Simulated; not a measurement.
Structure: H6PbCNBr3 (Pm) from a database of computed structures, at its r2SCAN+rVV10 minimum. Space group Pm (No. 6), monoclinic; conventional cell a = 5.934 Å, b = 5.873 Å, c = 5.988 Å, β = 92.0°, 17.38 Å³ an atom. Around H lie 1 N at 1.03 Å and 1 Br at 2.47 Å; around H lie 1 N at 1.02 Å and 1 Br at 2.76 Å; around H lie 1 C at 1.09 Å; around Pb lie 6 Br at 2.91–3.06 Å; around C lie 3 H at 1.09 Å and 1 N at 1.49 Å; around Br lie 2 H at 2.47 Å and 2 Pb at 2.97–3.04 Å; around Br lie 1 H at 2.76 Å and 2 Pb at 2.96 Å (further sites aren't listed).

3 runs of the program on this cell differ in the functional (and in the settings that go with it). Levels are in eV from each run's valence top; v1 is the last filled band, c1 the first empty one.

Run A, mean stress +0.5 GPa (compression positive):

| point | v5 | v3 | v1 | c1 | c2 | c3 |
| --- | --- | --- | --- | --- | --- | --- |
| Γ | -2.06 | -1.82 | -1.57 | 4.12 | 5.37 | 5.78 |
| Z | -2.07 | -1.76 | -1.14 | 3.27 | 5.22 | 5.62 |
| D | -2.07 | -1.79 | -0.62 | 2.72 | 2.84 | 5.38 |
| B | -2.29 | -1.79 | -1.24 | 3.09 | 4.92 | 5.69 |
| A | -2.15 | -1.89 | -0.66 | 2.79 | 2.90 | 5.40 |
| E | -2.04 | -1.38 | 0.00 | 2.36 | 2.38 | 2.52 |

Run B, mean stress +0.7 GPa (compression positive):

| point | v5 | v3 | v1 | c1 | c2 | c3 |
| --- | --- | --- | --- | --- | --- | --- |
| Γ | -2.46 | -2.19 | -1.93 | 5.17 | 6.44 | 6.84 |
| Z | -2.48 | -2.14 | -1.31 | 4.21 | 6.31 | 6.73 |
| D | -2.46 | -2.14 | -0.71 | 3.63 | 3.75 | 6.49 |
| B | -2.70 | -2.16 | -1.43 | 4.03 | 5.99 | 6.79 |
| A | -2.55 | -2.25 | -0.75 | 3.71 | 3.82 | 6.51 |
| E | -2.32 | -1.73 | 0.00 | 3.25 | 3.26 | 3.41 |

Run C, mean stress +0.7 GPa (compression positive):

| point | v5 | v3 | v1 | c1 | c2 | c3 |
| --- | --- | --- | --- | --- | --- | --- |
| Γ | -2.39 | -2.11 | -1.86 | 4.50 | 5.76 | 6.17 |
| Z | -2.40 | -2.07 | -1.27 | 3.56 | 5.63 | 6.05 |
| D | -2.40 | -2.07 | -0.69 | 2.99 | 3.11 | 5.81 |
| B | -2.62 | -2.09 | -1.39 | 3.38 | 5.31 | 6.11 |
| A | -2.47 | -2.19 | -0.73 | 3.07 | 3.18 | 5.82 |
| E | -2.27 | -1.67 | 0.00 | 2.62 | 2.63 | 2.78 |

Question: Match the runs to r2SCAN, HSE06, PBE0.

Answer: A is r2SCAN, B is PBE0, C is HSE06. In order of the gap: r2SCAN 2.28, HSE06 2.54, PBE0 3.16 eV.

Spin-unpolarised throughout; all numbers are computed.

Spin-orbit coupling is left out; in compounds of Pb, Bi, Tl or Hg it can lower a gap by up to about 1 eV, split its edges or invert the bands.

The program warns that its thresholds are loose for a hybrid's stress.

The meshes of the hybrids are coarse, so their gaps aren't converged to the digits shown.

Cost: 6 timed runs behind this (inputs of 12 atoms) took 21 s to 3 min of wall time each (median 83 s), on one NVIDIA H100 GPU, with 2 threads of AMD EPYC 7R13 (Zen 3). Among them: PBE band structure, 21 s; r2SCAN single point, 39 s; r2SCAN+rVV10 relaxation, 70 s; HSE06 single point, 2.1 min; PBE0 single point, 3 min. The times give a sense of scale, and aren't a controlled comparison. The hosts were shared, so the times are rough. The program was a development build.
